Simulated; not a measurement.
# A sheet of SbAs under strain

A free-standing layer, 2 atoms in a cell of 3.824 × 3.824 Å at 120° (P3m1), 1.52 Å between its outer nuclei. The program: PBE+D3(BJ), PAW, 420 eV, 9×9×1 mesh. It is strained by x per cent equally along both axes, atoms relaxed; y is the tensile stress along x per length. The small cell can't ripple, as a free sheet would under compression.

| x (%) | y (N/m) |
| --- | --- |
| -4.0 | -2.46 |
| -2.0 | -1.13 |
| 0.0 | 0.00 |
| 2.0 | 0.95 |
| 4.0 | 1.74 |
| 7.0 | ? |

Fit y = c1 x + c2 x² to the other rows, give the stiffness, and predict the missing row.

Least squares on the rows shown. y = 0.5240 x − 0.02250 x². The stiffness C11 + C12 is 100 c1 = 52 N/m, and the parabola would peak at x = 12 %, far outside the rows, so that is no strength. At x = 7.0 the fit asked for gives 2.57 N/m. The run gave 2.68 N/m, so the fit is 0.11 N/m too low, 2.1 % of the span of the series, against an rms of 0.006 N/m on the fitted rows. The row lies outside the fitted range. With a term in x³ added, a fit to the same known rows predicts 2.67 N/m, so most of the miss is curvature that the known rows already hold.

Time and hardware: 7 of the runs behind this (inputs of 2 atoms) needed 28 to 49 s of wall time each (median 35 s), on 1 to 2 threads of Intel Xeon 6975P-C (Granite Rapids) or Intel Xeon Platinum 8488C (Sapphire Rapids), where recorded. Some hosts were shared with other jobs. The program was a development build.
